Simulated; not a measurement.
Input and command of a plane-wave DFT calculation:

```yaml
crystal:
  lattice:
    - [2.3939476943, 2.3939476943, 0.0]
    - [-2.3939476943, 2.3939476943, 0.0]
    - [0.1015665989, 0.1015665989, 4.7878953885]
  atoms:
    - { symbol: Hf, position: [0.5, 0.5, 0.0] }
    - { symbol: Hf, position: [0.0, 0.0, 0.5] }
    - { symbol: B, position: [0.0, 0.0, 0.0] }
    - { symbol: B, position: [0.5, 0.5, 0.5] }
basis:
  ecutwfc: 420
kpoints:
  mp_grid: { grid: [16, 16, 12] }
hamiltonian:
  xc: pbesol
scf:
  occupations: { method: gaussian, width: 0.1 }
output:
  forces: true
  stress: true
  eigenvalues: true
```

```bash
dft run input.yaml --threads 1 --pin off --max-ram 2560MiB --backend cpu --events-out ev --progress --plain --runs-dir out
```

Processor: Arm Neoverse N1, 1 thread, on a host shared with other jobs.

Q: Estimate time, memory and problem size.

A: About 2.2 min on 1 thread of Arm Neoverse N1 (shared host), peak memory 1.3 GiB. It solves 35 bands at 882 k points (the mesh reduced by symmetry) with about 1065 plane waves, in 7 SCF iterations.
